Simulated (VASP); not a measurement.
A calculation with VASP 6.6.1 of InTe (ASE script, structure typed inline):

Contents of run.py:

```python
from ase import Atoms
from ase.calculators.vasp import Vasp
from ase.dft.bandgap import bandgap

atoms = Atoms(
    ['Te', 'In'],
    cell=[[0.0, 3.08, 3.08], [3.08, 0.0, 3.08], [3.08, 3.08, 0.0]],
    scaled_positions=[[0.5, 0.5, 0.5], [0.0, 0.0, 0.0]],
    pbc=True,
)
calc = Vasp(
    directory='calc',
    xc='pbe',
    pp='PBE',
    setups='minimal',
    prec='Accurate',
    encut=500,
    ediff=1e-07,
    ismear=0,
    sigma=0.1,
    lreal=False,
    lasph=True,
    nelm=80,
    algo='Fast',
    isif=2,
    lwave=False,
    lcharg=False,
    kpts=[8, 8, 8],
    gamma=True,
)
atoms.calc = calc

print('energy (eV):', atoms.get_potential_energy())
print('free energy (eV):', atoms.get_potential_energy(force_consistent=True))
print('forces (eV/A):')
print(atoms.get_forces())
print('stress (eV/A^3, Voigt):', atoms.get_stress())
print('Fermi level (eV):', calc.get_fermi_level())
gap, top, bottom = bandgap(calc)
print('band gap (eV):', gap, 'from (spin, k, band)', top, 'to', bottom)
```

Potentials or basis: VASP PAW PBE potentials, release 64 (Te, In).

The run is started by

```sh
$ python run.py
```

Q: Write the same calculation in another form: native input, structure from a POSCAR.

A: As run:

The input INCAR:

```
PREC     = Accurate       # precision mode
ENCUT    = 500            # plane-wave cutoff, eV
EDIFF    = 1E-7           # SCF threshold, eV
ISMEAR   = 0              # smearing method
SIGMA    = 0.1            # smearing width, eV
LREAL    = False          # projectors in reciprocal space
LASPH    = True           # aspherical terms in the spheres
NELM     = 80             # most SCF steps
ALGO     = Normal         # electronic algorithm
ISIF     = 2              # what is computed and relaxed
LWAVE    = False          # write WAVECAR
LCHARG   = False          # write CHGCAR
GGA      = PE             # functional
```

File KPOINTS:

```
regular mesh
0
Gamma
  8 8 8
```

File POSCAR:

```
InTe
1.0
    0.0000000000      3.0800000000      3.0800000000
    3.0800000000      0.0000000000      3.0800000000
    3.0800000000      3.0800000000      0.0000000000
Te In
1 1
Cartesian
    3.0800000000      3.0800000000      3.0800000000
    0.0000000000      0.0000000000      0.0000000000
```

Potentials or basis: VASP PAW PBE potentials, release 64 (Te, In).

Run with:

```sh
$ cat potpaw_PBE.64/Te/POTCAR potpaw_PBE.64/In/POTCAR > POTCAR
$ mpirun -np 1 vasp_std > vasp.out
```

Both were run:

|  | ASE script, structure typed inline | native input, structure from a POSCAR |
| --- | --- | --- |
| Pressure | 3.1 GPa | 3.1 GPa |
| Band gap on the k mesh | none (metal or under the smearing width) | none (metal or under the smearing width) |

Keys that steer only the numerical path or the files written may differ.

Cost: of two timed runs behind this (PBE single point; inputs of 2 atoms), the shorter needed 14 s of wall time and the longer 20 s, on one MPI rank of Intel Xeon Platinum 8488C (Sapphire Rapids). The hosts were shared with other jobs, which can slow a run.
